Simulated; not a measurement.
# Os: energies, forces and stress near the listed structure, part 2 of 2

A set of self-consistent runs on Os under moves of single atoms, further strains and shifts, swapped elements, distortions that keep the symmetry, other functionals, to map its energy surface near the listed cell.

DFT PBEsol, scalar-relativistic, plane waves, PAW.

### 6 A distortion that keeps the symmetry

What differs from the listed cell: strain xx, yy, zz, yz, xz, xy = +0.1, +0.1, -5.9, +0.0, +0.0, +0.0 %.

Contents of input.yaml:

```yaml
crystal:
  lattice:
    - [2.7357404355, 0.0, 0.0]
    - [-1.3678702178, 2.3692207153, 0.0]
    - [0.0, 0.0, 4.06310982]
  atoms:
    - { symbol: Os, position: [0.3333333333, 0.6666666667, 0.25] }
    - { symbol: Os, position: [0.6666666667, 0.3333333333, 0.75] }
basis:
  ecutwfc: 420
kpoints:
  mp_grid: { grid: [18, 18, 10] }
hamiltonian:
  xc: pbesol
scf:
  occupations: { method: gaussian, width: 0.1 }
output:
  forces: true
  stress: true
  eigenvalues: true
  populations: true
```

The run is started by

```
$ dft run input.yaml --threads 1 --pin off --max-ram 1331MiB --backend cpu --events-out ev --progress --plain --runs-dir out
```

Standard output, shortened:

```text
Warning: RAYON_NUM_THREADS=1 ignored (pool sized by the plan → 1); use --threads N
[...]
Pseudopotentials: kind: paw
Pseudopotential: Os, paw, valence charge 16, recommended cutoff 420 eV (normal), Os.paw
Functional definition: PBEsol
[...]
Crystal: 2 atoms, lattice volume = 26.335 Å³
Basis set: ecut = 420 eV, 523 PW (Γ), exchange–correlation on 40×40×60 points (8 copies of the dense FFT grid, shifted against one another)
Bands: 20, of which v1, the nominal top of the filled ones, is band 16 counted from 1 (15 counted from 0)
Symmetry: 24 space group operations
Space group: P63/mmc (ITA 194), of the structure as read, at distance tolerance 3.0e-5 Å
k-points: 222 of 3240
[...]
SCF iter   1: F=—  HF=-22501.850684 eV  |F-HF|=—  |Δ(HF+E_count)|=         —  Δρ=1.25e-2  dr2=2.02e-2  ethr=1.77e-3  ⟨swp⟩=4.8  Hψ=17328  notcnv=0
[...]
SCF converged after 6 iterations
Free energy (F): -22501.847472 eV
[...]
E sigma→0 (E₀):  -22501.844718 eV
Entropy (-TS):   -0.005509 eV (-2.755 meV/atom)
Fermi energy:    27.832034 eV
[...]
--- Forces (eV/Å), atoms counted from 1 ---
  atom   1  Os    -0.00000000     0.00000000     0.00000000
  atom   2  Os     0.00000000    -0.00000000     0.00000000
[...]
--- Stress (GPa, compression-positive) ---
       14.897961      -0.000000       0.000000
       -0.000000      14.897961       0.000000
        0.000000       0.000000      59.818771
  P = ⅓ Tr σ = 29.8716 GPa (298.716 kbar)
--- Band table (eV; the first three rows and the last of 222) ---
  k-point 0: bands = ["-58.9153", "-58.7203", "-19.1797", "-18.0280", "-18.0280", "-17.7323", "-17.7323", "-17.5558", "16.2639", "19.3802", "24.2930", "24.2930", "25.4280", "25.4280", "25.4494", "25.4494", "25.4743", "28.6067", "29.5885", "29.5885"]
[...]
--- Löwdin populations: 2 sites ---
  site symbol       q [e]
     0     Os     15.8217
     1     Os     15.8217
  spilling = 0.011146 (of n_electrons = 32.000000)
```

Wall time 13 s (1 thread of an x86-64 CPU, shared host); peak memory 0.38 GiB.

Site by site:

```
atom  Löwdin electrons
 Os1             15.82
 Os2             15.82
```

The Löwdin counts miss 0.36 of the 32 electrons, which the atomic orbitals do not span, so they are no charges.

### 7 One element swapped, cell strained: Os → Ta, first probe

The change: Ta takes all sites of Os, and lengths are scaled by 1.108 as a first guess of the size; strain xx, yy, zz, yz, xz, xy = +1.7, +1.7, +3.2, +0.0, +0.0, +0.0 %.

Contents of input.yaml:

```yaml
crystal:
  lattice:
    - [3.0805970222, 0.0, 0.0]
    - [-1.5402985112, 2.6678752801, 0.0]
    - [0.0, 0.0, 4.938957793]
  atoms:
    - { symbol: Ta, position: [0.3333333333, 0.6666666667, 0.25] }
    - { symbol: Ta, position: [0.6666666667, 0.3333333333, 0.75] }
basis:
  ecutwfc: 420
kpoints:
  mp_grid: { grid: [6, 6, 4] }
hamiltonian:
  xc: pbesol
scf:
  occupations: { method: gaussian, width: 0.1 }
output:
  forces: true
  stress: true
  eigenvalues: true
```

The run is started by

```
$ dft run input.yaml --threads 1 --pin off --max-ram 1331MiB --backend cpu --events-out ev --progress --plain --runs-dir out
```

Standard output, shortened:

```text
Warning: RAYON_NUM_THREADS=1 ignored (pool sized by the plan → 1); use --threads N
[...]
[... 1 set-up line as earlier in the session ...]
Pseudopotential: Ta, paw, valence charge 13, recommended cutoff 420 eV (normal), Ta.paw
[... 1 set-up line as earlier in the session ...]
[...]
Crystal: 2 atoms, lattice volume = 40.592 Å³
Basis set: ecut = 420 eV, 785 PW (Γ), exchange–correlation on 48×48×72 points (8 copies of the dense FFT grid, shifted against one another)
Bands: 17, of which v1, the nominal top of the filled ones, is band 13 counted from 1 (12 counted from 0)
[... 1 set-up line as earlier in the session ...]
Space group: P63/mmc (ITA 194), of the structure as read, at distance tolerance 3.4e-5 Å
k-points: 21 of 144
[...]
SCF iter   1: F=—  HF=-19611.985939 eV  |F-HF|=—  |Δ(HF+E_count)|=         —  Δρ=6.23e-3  dr2=1.10e-2  ethr=1.77e-3  ⟨swp⟩=5.0  Hψ=1575  notcnv=0
[...]
SCF iter   6: F=-19611.983261 eV  HF=-19611.983261 eV  |F-HF|=1.67e-10  |Δ(HF+E_count)|=   4.24e-9  Δρ=2.04e-6  dr2=5.95e-10  ethr=4.16e-11  ⟨swp⟩=1.9  Hψ=1133  notcnv=0
[...]
SCF converged after 6 iterations
Free energy (F): -19611.983261 eV
[...]
E sigma→0 (E₀):  -19611.970208 eV
Entropy (-TS):   -0.026106 eV (-13.053 meV/atom)
Fermi energy:    16.556132 eV
[...]
--- Forces (eV/Å), atoms counted from 1 ---
  atom   1  Ta    -0.00000000     0.00000000     0.00000000
  atom   2  Ta    -0.00000000    -0.00000000    -0.00000000
[...]
--- Stress (GPa, compression-positive) ---
      -20.860067       0.000000      -0.000000
        0.000000     -20.860067       0.000000
       -0.000000       0.000000     -12.018558
  P = ⅓ Tr σ = -17.9129 GPa (-179.129 kbar)
--- Band table (eV; the first three rows and the last of 21) ---
  k-point 0: bands = ["-51.2739", "-51.2069", "-18.1141", "-17.4937", "-17.4937", "-17.3763", "-17.3763", "-17.2929", "8.6332", "12.1520", "16.8781", "16.8781", "17.0322", "17.0687", "17.6189", "17.6189", "18.3947"]
[...]
```

Wall time 2.2 s (1 thread of an x86-64 CPU, shared host); peak memory 0.31 GiB.

### 8 Substitution of an element, cell strained: Os → Ta

Changes to input.yaml since step 7:

```diff
@@ -11,3 +11,3 @@
 kpoints:
-  mp_grid: { grid: [6, 6, 4] }
+  mp_grid: { grid: [15, 15, 8] }
 hamiltonian:
```

The run is started by

```
$ dft run input.yaml --threads 1 --pin off --max-ram 1331MiB --backend cpu --events-out ev --progress --plain --runs-dir out
```

Standard output, shortened:

```text
Warning: RAYON_NUM_THREADS=1 ignored (pool sized by the plan → 1); use --threads N
[...]
[... 3 set-up lines as earlier in the session ...]
[...]
Crystal: 2 atoms, lattice volume = 40.592 Å³
Basis set: ecut = 420 eV, 785 PW (Γ), exchange–correlation on 48×48×72 points (8 copies of the dense FFT grid, shifted against one another)
Bands: 17, of which v1, the nominal top of the filled ones, is band 13 counted from 1 (12 counted from 0)
[... 2 set-up lines as earlier in the session ...]
k-points: 135 of 1800
[...]
SCF iter   1: F=—  HF=-19612.011922 eV  |F-HF|=—  |Δ(HF+E_count)|=         —  Δρ=6.41e-3  dr2=1.24e-2  ethr=1.77e-3  ⟨swp⟩=5.1  Hψ=10205  notcnv=0
[...]
SCF iter   6: F=-19612.008542 eV  HF=-19612.008542 eV  |F-HF|=5.09e-11  |Δ(HF+E_count)|=   8.28e-9  Δρ=2.32e-6  dr2=7.28e-10  ethr=5.22e-11  ⟨swp⟩=2.0  Hψ=7384  notcnv=0
[...]
SCF converged after 6 iterations
Free energy (F): -19612.008542 eV
[...]
E sigma→0 (E₀):  -19612.000125 eV
Entropy (-TS):   -0.016834 eV (-8.417 meV/atom)
Fermi energy:    16.571796 eV
[...]
--- Forces (eV/Å), atoms counted from 1 ---
  atom   1  Ta     0.00000000     0.00000000     0.00000000
  atom   2  Ta     0.00000000    -0.00000000    -0.00000000
[...]
--- Stress (GPa, compression-positive) ---
      -21.859564       0.000000      -0.000000
       -0.000000     -21.859564       0.000000
       -0.000000       0.000000     -11.428924
  P = ⅓ Tr σ = -18.3827 GPa (-183.827 kbar)
--- Band table (eV; the first three rows and the last of 135) ---
  k-point 0: bands = ["-51.2567", "-51.1896", "-18.1001", "-17.4775", "-17.4775", "-17.3600", "-17.3600", "-17.2780", "8.6335", "12.1565", "16.8860", "16.8860", "17.0399", "17.0676", "17.6278", "17.6278", "18.4028"]
[...]
```

Wall time 8.6 s (1 thread of an x86-64 CPU, shared host); peak memory 0.38 GiB.

### 9 Another functional, on a distorted cell: LDA

The change: strain xx, yy, zz, yz, xz, xy = +5.5, +5.5, -0.5, +0.0, +0.0, +0.0 %.

Contents of input.yaml:

```yaml
crystal:
  lattice:
    - [2.8834091752, 0.0, 0.0]
    - [-1.4417045876, 2.4971055952, 0.0]
    - [0.0, 0.0, 4.296416817]
  atoms:
    - { symbol: Os, position: [0.3333333333, 0.6666666667, 0.25] }
    - { symbol: Os, position: [0.6666666667, 0.3333333333, 0.75] }
basis:
  ecutwfc: 420
kpoints:
  mp_grid: { grid: [18, 18, 10] }
hamiltonian:
  xc: lda
scf:
  occupations: { method: gaussian, width: 0.1 }
output:
  forces: true
  stress: true
  eigenvalues: true
  populations: true
```

The run is started by

```
$ dft run input.yaml --threads 1 --pin off --max-ram 1331MiB --backend cpu --events-out ev --progress --plain --runs-dir out
```

Standard output, shortened:

```text
Warning: RAYON_NUM_THREADS=1 ignored (pool sized by the plan → 1); use --threads N
[...]
[... 2 set-up lines as earlier in the session ...]
Functional definition: SPW92
[...]
Crystal: 2 atoms, lattice volume = 30.935 Å³
Basis set: ecut = 420 eV, 603 PW (Γ)
Bands: 20, of which v1, the nominal top of the filled ones, is band 16 counted from 1 (15 counted from 0)
[... 1 set-up line as earlier in the session ...]
Space group: P63/mmc (ITA 194), of the structure as read, at distance tolerance 3.1e-5 Å
k-points: 222 of 3240
[...]
SCF iter   1: F=—  HF=-22236.413195 eV  |F-HF|=—  |Δ(HF+E_count)|=         —  Δρ=1.05e-2  dr2=1.14e-2  ethr=1.77e-3  ⟨swp⟩=4.4  Hψ=17121  notcnv=0
[...]
SCF iter   6: F=-22236.413348 eV  HF=-22236.413348 eV  |F-HF|=4.18e-10  |Δ(HF+E_count)|=   1.77e-9  Δρ=1.68e-6  dr2=5.75e-10  ethr=2.74e-11  ⟨swp⟩=2.6  Hψ=13935  notcnv=0
[...]
SCF converged after 6 iterations
Free energy (F): -22236.413348 eV
[...]
E sigma→0 (E₀):  -22236.409717 eV
Entropy (-TS):   -0.007261 eV (-3.631 meV/atom)
Fermi energy:    22.705875 eV
[...]
--- Forces (eV/Å), atoms counted from 1 ---
  atom   1  Os     0.00000000    -0.00000000     0.00000000
  atom   2  Os     0.00000000     0.00000000     0.00000000
[...]
--- Stress (GPa, compression-positive) ---
      -45.126500      -0.000000       0.000000
        0.000000     -45.126500       0.000000
        0.000000       0.000000     -25.794342
  P = ⅓ Tr σ = -38.6824 GPa (-386.824 kbar)
--- Band table (eV; the first three rows and the last of 222) ---
  k-point 0: bands = ["-63.8541", "-63.7613", "-23.6571", "-22.9936", "-22.9936", "-22.8192", "-22.8192", "-22.7172", "12.5967", "15.8378", "19.9488", "19.9488", "20.8080", "20.8080", "20.8246", "20.8415", "20.8415", "23.3875", "24.1175", "24.1175"]
[...]
--- Löwdin populations: 2 sites ---
  site symbol       q [e]
     0     Os     15.8139
     1     Os     15.8139
  spilling = 0.011631 (of n_electrons = 32.000000)
```

Run time: 15 s. Hardware: 1 thread of an x86-64 CPU, shared host; peak memory 0.39 GiB.

By site:

```
atom  Löwdin electrons
 Os1             15.81
 Os2             15.81
```

The Löwdin counts miss 0.37 of the 32 electrons, which the atomic orbitals do not span, so they are no charges.

### 10 Results

What follows sums up all 2 parts.

```
step                                                case  energy (meV/atom)  pressure (GPa)  largest force (eV/Å)  gap on the mesh (eV)
   2                             a single atom displaced               +0.0             9.6                  4.30                  0.00
   3                                      one atom moved             -170.6            -0.8                  1.63                  0.00
   4                          a change within a subgroup              -1.1*            22.3                  2.56                  0.00
   5                                      one atom moved             -178.0            -1.3                  1.36                  0.00
   6                a distortion that keeps the symmetry             -91.0*            29.9                  0.00                  0.00
   8  substitution of an element, cell strained: Os → Ta                n/a           -18.4                  0.00                  0.00
   9        another functional, on a distorted cell: LDA                n/a           -38.7                  0.00                  0.00
```

Energies are counted from step 2, with the smearing taken to zero; a star marks another k mesh, which can shift energies by itself, so starred rows don't rank against the others. Other atoms or functionals have another zero of energy (n/a). A gap of 0.00 means none on the mesh at this level.

What this shows: Among the distorted cells of the listed formula and level the largest force, 4.30 eV/Å, comes in step 2, shared by 2 atoms. The distorted cells of the listed formula and level show no gap on the mesh. The runs treat Os, Ta without spin-orbit coupling.
